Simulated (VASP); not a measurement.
# Mg3Sb2 (P-3m1) in VASP: notebook, part 2 of 2

VASP 6.6.1. Earlier steps stand in the parts before.

**5. Relaxation of cell and atoms, PBEsol+D3**

The input, INCAR:

```
PREC = Accurate
ENCUT = 600
EDIFF = 1E-7
ISMEAR = -1
SIGMA = 0.05
LREAL = False
LASPH = True
NELM = 80
ALGO = Normal
ISIF = 3
LWAVE = False
LCHARG = False
GGA = PS
IVDW = 11
IBRION = 2
NSW = 40
EDIFFG = -0.01
```

The input, KPOINTS:

```
regular mesh
0
Gamma
  7 7 4
```

The input, POSCAR:

```
Mg3Sb2
1.0
    4.5820000000      0.0000000000      0.0000000000
   -2.2910000000      3.9681284001      0.0000000000
    0.0000000000      0.0000000000      7.2440000000
Sb Mg
2 3
Direct
    0.6666666667      0.3333333333      0.7650000000
    0.3333333333      0.6666666667      0.2350000000
    0.0000000000      0.0000000000      0.0000000000
    0.6666666667      0.3333333333      0.3700000000
    0.3333333333      0.6666666667      0.6300000000
```

Potentials or basis: VASP PAW PBE potentials, release 64 (Sb, Mg).

On the command line:

```
cat potpaw_PBE.64/Sb/POTCAR potpaw_PBE.64/Mg/POTCAR > POTCAR
mpirun -np 1 vasp_std > vasp.out
```

OUTCAR:

```text
PREC = Accurate
   ENCUT = 600
   EDIFF = 1E-7
   ISMEAR = -1
   LREAL = False
   LASPH = True
   NELM = 80
   ISIF = 3
   GGA = PS
   IVDW = 11
   IBRION = 2
   NSW = 40
   EDIFFG = -0.01
 IVDW          = 11

 ion  position               nearest neighbor table
   1  0.667  0.333  0.765-   5 2.82   5 2.82   5 2.82   4 2.86   3 3.15   3 3.15   3 3.15
   2  0.333  0.667  0.235-   4 2.82   4 2.82   4 2.82   5 2.86   3 3.15   3 3.15   3 3.15
   3  0.000  0.000  0.000-   1 3.15   2 3.15   2 3.15   1 3.15   1 3.15   2 3.15
   4  0.667  0.333  0.370-   2 2.82   2 2.82   2 2.82   1 2.86   5 3.25   5 3.25   5 3.25
   5  0.333  0.667  0.630-   1 2.82   1 2.82   1 2.82   2 2.86   4 3.25   4 3.25   4 3.25

  LATTYP: Found a hexagonal cell.
 ALAT       =     4.5820000000
 C/A-ratio  =     1.5809690092

  Lattice vectors:

 A1 = (   4.5820000000,   0.0000000000,   0.0000000000)
 A2 = (  -2.2910000000,   3.9681284001,   0.0000000000)
 A3 = (   0.0000000000,   0.0000000000,   7.2440000000)

[... 447 lines left out ...]
  free energy    TOTEN  =       -16.14728411 eV

  energy without entropy =      -16.14619267  energy(sigma->0) =      -16.14673839

 E-fermi :   4.7978     XC(G=0):  -9.0320

 val. band max:        4.7495265460   @ k =   0.0000   0.0000   0.0000
 cond. band min:       4.9526553207   @ k =   0.0000   0.4286   0.2500
 fundamental gap:      0.2031287747
 Fermi energy:         4.7978197452

 k-point     1 :       0.0000    0.0000    0.0000
  band No.  band energies     occupation
      1      -5.8309      2.00000
      2      -4.4746      2.00000
      3      -0.4070      2.00000
      4       3.5498      2.00000
      5       3.5498      2.00000
      6       4.2935      1.99992
      7       4.2935      1.99992
      8       4.7495      1.44859
      9       5.9394      0.00000
     10       5.9570      0.00000
     11       7.7466      0.00000
     12       7.7466      0.00000
[... 331 lines left out ...]
 k-point    24 :       0.4286   -0.0000    0.5000
  band No.  band energies     occupation
      1      -4.5232      2.00000
      2      -4.4183      2.00000
      3      -0.2759      2.00000
      4       0.0613      2.00000
      5       2.7665      2.00000
      6       2.9188      2.00000
      7       3.0543      2.00000
      8       3.0787      2.00000
      9       5.2252      0.00039
     10       6.0241      0.00000
     11       6.5866      0.00000
     12       6.9683      0.00000

 [... further k-points ...]

------------------------ aborting loop because EDIFF is reached ----------------------------------------

 Edisp (eV)   -1.05491

 E8    (eV) :    -0.6415
[... 28 lines left out ...]
  FREE ENERGIE OF THE ION-ELECTRON SYSTEM (eV)
  ---------------------------------------------------
  free  energy   TOTEN  =       -17.2021904036 eV

  energy  without entropy=      -17.2010989624  energy(sigma->0) =      -17.20164468

 reached required accuracy - stopping structural energy minimisation
```

OSZICAR:

```text
N       E                     dE             d eps       ncg     rms          rms(c)
DAV:   1     0.549148494917E+02    0.54915E+02   -0.57652E+03   672   0.114E+03
DAV:   2    -0.120225644580E+02   -0.66937E+02   -0.61856E+02   812   0.149E+02
DAV:   3    -0.166883992385E+02   -0.46658E+01   -0.44569E+01   884   0.401E+01
[... 58 lines left out ...]
DAV:   1    -0.161474345117E+02    0.23263E-04   -0.72715E-03   740   0.476E-01    0.432E-02
DAV:   2    -0.161473338189E+02    0.10069E-03   -0.24330E-04   792   0.106E-01    0.252E-02
DAV:   3    -0.161472839757E+02    0.49843E-04   -0.13359E-04   824   0.599E-02    0.416E-03
DAV:   4    -0.161472841393E+02   -0.16361E-06   -0.79355E-06   720   0.183E-02    0.362E-03
DAV:   5    -0.161472841135E+02    0.25848E-07   -0.58670E-07   808   0.447E-03
   7 F= -.17202190E+02 E0= -.17201645E+02  d E =-.175958E-02
```

Wall time 2.5 min (1 thread of AMD EPYC 9R45 (Zen 5), shared host); peak memory 0.32 GiB.

Results:

```
Free energy                            : -17.2022 eV
Relaxed volume                         : 25.22 Å³/atom
Relaxed cell                           : a = 4.519 Å, b = 4.519 Å, c = 7.130 Å, α = 90.00°, β = 90.00°, γ = 120.00°
Space group after relaxing (to 0.05 Å) : P-3m1 (No. 164)
Energy gained by relaxing              : 13.4 meV/atom
Ionic steps                            : 7
Pressure after relaxing                : 0.0 GPa
Largest force after relaxing           : 0.005 eV/Å
Band gap on the k mesh                 : 0.20 eV, indirect (least direct gap 1.19 eV)
Dispersion energy per atom             : -0.211 eV
```

Forces in eV/Å, atoms in the order of the input:
```
Sb   0.000  0.000  0.001
Sb   0.000  0.000 -0.001
Mg   0.000  0.000  0.000
Mg   0.000  0.000  0.005
Mg   0.000  0.000 -0.005
```

The path:
```
step  energy change (eV)  largest force (eV/Å)  pressure (GPa)  volume (Å³)
   1              0.0000                0.4442           -1.45       131.71
   2             -0.0426                0.3852           -0.01       127.22
   3             -0.0458                0.3632            0.56       125.67
   4             -0.0607                0.1747            0.22       126.06
   5             -0.0652                0.0382           -0.07       126.42
   6             -0.0668                0.0143           -0.02       126.19
   7             -0.0670                0.0046            0.01       126.09
```

Final structure:
```cif
data_structure
_symmetry_space_group_name_H-M 'P 1'
_symmetry_Int_Tables_number 1
_cell_length_a 4.5189
_cell_length_b 4.5189
_cell_length_c 7.1300
_cell_angle_alpha 90.000
_cell_angle_beta 90.000
_cell_angle_gamma 120.000
_cell_volume 126.09
loop_
_atom_site_label
_atom_site_type_symbol
_atom_site_fract_x
_atom_site_fract_y
_atom_site_fract_z
_atom_site_occupancy
Sb1 Sb 0.66667 0.33333 0.77646 1
Sb2 Sb 0.33333 0.66667 0.22354 1
Mg1 Mg 0.00000 0.00000 0.00000 1
Mg2 Mg 0.66667 0.33333 0.36732 1
Mg3 Mg 0.33333 0.66667 0.63268 1
```

Caveat: the PAW data sets were made with another functional, which shifts forces and pressure a little; spin-orbit coupling is left out, which moves the levels of the heavy elements; an odd mesh through Γ misses points on the zone boundary, where band edges often lie.

**6. The runs side by side**

```csv
level,gap on the mesh (eV),pressure (GPa),relaxed volume (Å³/atom)
PBE+rVV10,0.16,0.0,26.33
PBE+TS,0.37,0.0,25.27
PBE+MBD,0.14,0.0,25.19
PBEsol+D3,0.20,0.0,25.22
```

Alike in all rows: task relaxation of cell and atoms; potentials or basis VASP PAW PBE potentials, release 64 (Sb, Mg); no spin polarisation; cell relaxed; k mesh 7 × 7 × 4; cutoff (eV) 600; smearing fermi-dirac 0.05 eV.

Caveats: spin-orbit coupling is left out, which moves the levels of the heavy elements; an odd mesh through Γ misses points on the zone boundary, where band edges often lie; the PAW data sets were made with another functional, which shifts forces and pressure a little (some runs).

Absolute energies hang on the potentials; compare differences alone.
